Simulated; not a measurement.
**¹⁷O NMR of the central transition in YH₃O₃**

Cell: a structure deposited in the COD whose atoms were relaxed with PBE, the cell held.

Space group P6_3/m (No. 176); a = 6.2610, c = 3.5440 Å, γ = 120.00°.

```csv
site,Wyckoff,site symmetry,x,y,z
Y,2c,-6..,0.3333,0.6667,0.2500
H,6h,m..,0.2754,0.1351,0.2500
O,6h,m..,0.3947,0.3103,0.2500
```

One atom of each set is listed.

Level of theory: DFT, PBE, plane waves and PAW, scalar-relativistic, 420 eV cutoff, Γ-centred 5×5×7 k-points, Fermi–Dirac smearing 0.02 eV.

¹⁷O has I = 5/2 and Q = -25.58 mb (Pyykkö 2018); at 18.8 T its Larmor frequency is ν₀ = 108.6 MHz. Only the quadrupole interaction is simulated: positions count from each site's isotropic chemical shift, and J coupling is left out, as are shift anisotropy and dipolar coupling, which fast spinning averages.

Simulated pattern of one O site (fast magic-angle spinning, Gaussian broadening 0.3 kHz):

| offset (kHz) | height |
| --- | --- |
| -8.196 | 0 |
| -8.001 | 1 |
| -7.805 | 3 |
| -7.609 | 5 |
| -7.414 | 5 |
| -7.218 | 6 |
| -7.022 | 6 |
| -6.826 | 6 |
| -6.631 | 6 |
| -6.435 | 6 |
| -6.239 | 6 |
| -6.044 | 6 |
| -5.848 | 7 |
| -5.652 | 7 |
| -5.457 | 7 |
| -5.261 | 10 |
| -5.065 | 34 |
| -4.870 | 78 |
| -4.674 | 78 |
| -4.478 | 59 |
| -4.283 | 50 |
| -4.087 | 45 |
| -3.891 | 42 |
| -3.695 | 41 |
| -3.500 | 40 |
| -3.304 | 40 |
| -3.108 | 40 |
| -2.913 | 40 |
| -2.717 | 41 |
| -2.521 | 42 |
| -2.326 | 44 |
| -2.130 | 47 |
| -1.934 | 51 |
| -1.739 | 59 |
| -1.543 | 73 |
| -1.347 | 100 |
| -1.151 | 95 |
| -0.956 | 36 |
| -0.760 | 4 |
| -0.564 | 0 |

Task: Which |C_Q| and η does the pattern imply?

Result: The pattern spans 6.84 kHz before broadening and its centre of gravity is at -3.14 kHz, which fixes P_Q; the places of the horns and steps fix η. That gives P_Q = 7.54 MHz, |C_Q| = 7.54 MHz and η = 0.05. The sign of C_Q can't be read from the pattern.

At O V_zz points along its bond to H (within 3°).

The entry's hydrogen positions were far off; the other atoms hardly move on relaxation.

Cost: the run behind this (14 atoms in its input) needed 24 s on one thread of Intel Xeon Platinum 8488C (Sapphire Rapids). Launch command: `dft run input.yaml --threads 1 --pin off --max-ram 2560MiB --backend cpu --events-out ev --progress --plain --runs-dir out`. The host was shared with other jobs. The program was a development build.
